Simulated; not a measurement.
Compressing In$_{2}$S$_{3}$: a fit and a missing row

In$_{2}$S$_{3}$, R-3c, a = 6.664 Å, c = 17.888 Å. The structure is a COD entry; whether it is the stable form wasn't checked. The program: PBE, PAW, 420 eV, Γ-centred 6×6×6 mesh on 10 atoms, Gaussian smearing 0.01 eV; no spin polarisation. Shape and atoms are relaxed at each volume; pressure is positive in compression.

| V (Å³/atom) | P (GPa) |
| --- | --- |
| 20.178 | ? |
| 20.866 | 8.26 |
| 21.554 | 5.04 |
| 22.241 | 2.31 |
| 22.929 | 0.00 |
| 23.617 | -1.94 |
| 24.305 | -3.52 |
| 25.222 | -5.28 |

Q: Take V0 = 22.929 Å³/atom, fit the third-order Birch–Murnaghan form to the other rows, and predict the missing pressure.

A: With the Eulerian strain f = ½[(V0/V)^(2/3) − 1] and y = P/[3f(1 + 2f)^(5/2)], the form is the line y = B0 + 1.5 B0 (B0′ − 4) f. Rows (f, y): 0.03244, 72.5; 0.02104, 72.0; 0.01026, 71.3; -0.00976, 69.6; -0.01905, 67.9; -0.03078, 67.0. Means f = 0.0006917, y = 70.050; Σ(Δf)² = 0.003003, ΣΔfΔy = 0.2726; the slope is their ratio. y = 69.99 + 90.76 f GPa, so B0 = 70.0 GPa and B0′ = 4 + 2 × (90.76)/(3 × 69.99) = 4.86. At V = 20.178, f = 0.04447, y = 74.03 and P = 12.22 GPa. The run gave 12.02 GPa, so the fit is 0.20 GPa too high, 1.2 % of the span of the series, against an rms of 0.02 GPa on the fitted rows. The row lies outside the fitted range. The points of y bend away from a line: a fourth-order term fitted to them gives P = 12.05 GPa at this row's volume (the line 12.22, the run 12.02).

Where the gap has closed, the smearing of 0.02 eV or less is narrow for a metal on this mesh.

Wall times with 10 atoms in the input, where recorded: PBE cell relaxation, 39 s on 2 threads of Arm Neoverse V2; PBE fixed-volume relaxation (7 runs), 69 to 86 s each on 2 threads of Arm Neoverse V1. Launch command: `dft run input.yaml --threads 2 --pin off --max-ram 5120MiB --backend cpu --events-out ev --progress --plain --runs-dir out`. The times give a sense of scale, and aren't a controlled comparison. The hosts were shared with other jobs. The program was a development build.
